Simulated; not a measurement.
# CsO2: the effect of functional

The system is CsO2.

```
Cs O
1.0
    -2.23850    2.23850    3.67500
     2.23850   -2.23850    3.67500
     2.23850    2.23850   -3.67500
Cs O
1 2
Direct
  0.00000 0.00000 0.00000
  0.58110 0.58110 0.00000
  0.41890 0.41890 0.00000
```

Alike in all runs:

| Item | Value |
| --- | --- |
| Program | unnamed code |
| Task | band structure |
| Potentials or basis | built-in PAW |
| k mesh | 8 × 8 × 8 |
| Occupations | fermi-dirac, width 0.05 eV |
| Spin | no spin polarisation |

```csv
functional,cutoff,pressure (GPa),largest force (eV/Å)
LDA,420 eV (not typed: the program's choice for these potentials),3.0,7.80
PBE,420 eV (not typed: the program's choice for these potentials),?,?
PBEsol,420 eV (not typed: the program's choice for these potentials),5.4,8.61
RPBE,420 eV (not typed: the program's choice for these potentials),9.7,9.72
revPBE,420 eV (not typed: the program's choice for these potentials),9.2,9.60
BLYP,420 eV (not typed: the program's choice for these potentials),8.7,9.64
r2SCAN,500 eV (not typed: the program's choice for these potentials),6.1,8.92
```

**Question.** What does the run with functional PBE give?

**Answer.** Pressure 7.4 GPa; largest force 9.23 eV/Å.

Caveats: an odd number of electrons without spin polarisation forces a metal; a magnetic or distorted state may lie lower; the PAW data sets come from PBE, with cores solved anew for the run's functional, which leaves a small shift of forces and pressure (some runs).

Wall time of the runs with 3 atoms in the input: PBEsol band structure, 4.4 s; LDA band structure, 4.5 s; PBE band structure, 4.5 s; revPBE band structure, 4.7 s; RPBE band structure, 5.5 s; BLYP band structure, 5.8 s; r2SCAN band structure, 10 s. They ran on 2 threads of Arm Neoverse V2. The times give a sense of scale, and aren't a controlled comparison. The hosts were shared, so the times are rough. The program was a development build.
